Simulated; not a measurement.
CuCl: from stress constants e to strain constants d, calculated with an electronic-structure code

Space group P6_3mc (No. 186), 4 atoms in the cell of the first input below: a = 3.718 Å, b = 3.718 Å, c = 6.180 Å, α = 90.00°, β = 90.00°, γ = 120.00°.

The structure is a measured one, not always of the ambient phase, relaxed without spin–orbit coupling to zero pressure (pressure 0.0 GPa with this functional, without spin–orbit coupling). Functional: PBEsol.

Input:

```yaml
crystal:
  lattice:
    - [3.7180197162, 0.0, 0.0]
    - [-1.8590098581, 3.219899526, 0.0]
    - [0.0, 0.0, 6.1796626887]
  atoms:
    - { symbol: Cu, position: [0.3333333333, 0.6666666667, 0.0085016013] }
    - { symbol: Cu, position: [0.6666666667, 0.3333333333, 0.5085016013] }
    - { symbol: Cl, position: [0.3333333333, 0.6666666667, 0.3764983987] }
    - { symbol: Cl, position: [0.6666666667, 0.3333333333, 0.8764983987] }
basis:
  ecutwfc: 420
  ecutrho_ratio: 4
kpoints:
  mp_grid: { grid: [10, 10, 6] }
hamiltonian:
  xc: pbesol
scf:
  occupations: { method: fixed }
output:
  forces: true
  stress: true
  eigenvalues: true
  polarization: {}
elastic:
  mode: relaxed_ion
  stencil: two_point
```

```bash
dft run input.yaml --threads 4 --pin off --max-ram 9216MiB --backend cpu --events-out ev --progress --plain --runs-dir out
```

Time: 5.3 min on 4 threads of Arm Neoverse V1 (shared host), peak memory 0.8 GiB.

Elastic constants with relaxed ions (GPa, engineering shears):

```csv
,xx,yy,zz,yz,xz,xy
xx,73.9,53.9,52.7,0.0,0.0,0.0
yy,53.9,73.9,52.7,0.0,0.0,0.0
zz,52.7,52.7,95.7,0.0,0.0,0.0
yz,0.0,0.0,0.0,10.3,0.0,0.0
xz,0.0,0.0,0.0,0.0,10.3,0.0
xy,0.0,0.0,0.0,0.0,0.0,10.0
```

Proper piezoelectric stress tensor e (C/m²):

|  | xx | yy | zz | yz | xz | xy |
| --- | --- | --- | --- | --- | --- | --- |
| x | 0.000 | 0.000 | 0.000 | 0.000 | -0.205 | 0.000 |
| y | 0.000 | 0.000 | 0.000 | -0.205 | 0.000 | 0.000 |
| z | -0.257 | -0.257 | 0.506 | 0.000 | 0.000 | 0.000 |

Signs follow the polarity of the cell as typed: the inverted crystal has all signs reversed.

Question: Which piezoelectric strain constant d is largest in size (symmetry may tie others with it)?

Answer: d = e C⁻¹ gives d(x; xz) = -19.8 pC/N, tied by symmetry with others.

|  | xx | yy | zz | yz | xz | xy |
| --- | --- | --- | --- | --- | --- | --- |
| x | 0.0 | 0.0 | 0.0 | 0.0 | -19.8 | 0.0 |
| y | 0.0 | 0.0 | 0.0 | -19.8 | 0.0 | 0.0 |
| z | -7.7 | -7.7 | 13.7 | 0.0 | 0.0 | 0.0 |

The largest stress response is longitudinal, with e(z; zz) at 0.506 C/m², yet the largest strain constant is the shear one, d(x; xz) at -19.8 pC/N. Compliance reverses the order: the shear stiffness is only 10.3 GPa, so a modest piezoelectric stress produces a large strain. Such softness is typical of strongly ionic tetrahedral compounds, where weak directional bonding gives little resistance to bond bending; mixing of the filled Cu 3d shell with Cl 3p probably weakens it further, since antibonding states are occupied too.

Along the polar axis, the longitudinal and the two transverse coefficients nearly cancel in sum, in both e and d. A field along z therefore mainly changes the crystal's shape, barely its volume, and the hydrostatic response is weak. This reflects the close kinship of wurtzite with zincblende, in which cubic symmetry forbids a hydrostatic piezoelectric effect. Because CuCl is zincblende under ambient conditions, these coefficients can't be carried over directly to ordinary samples.
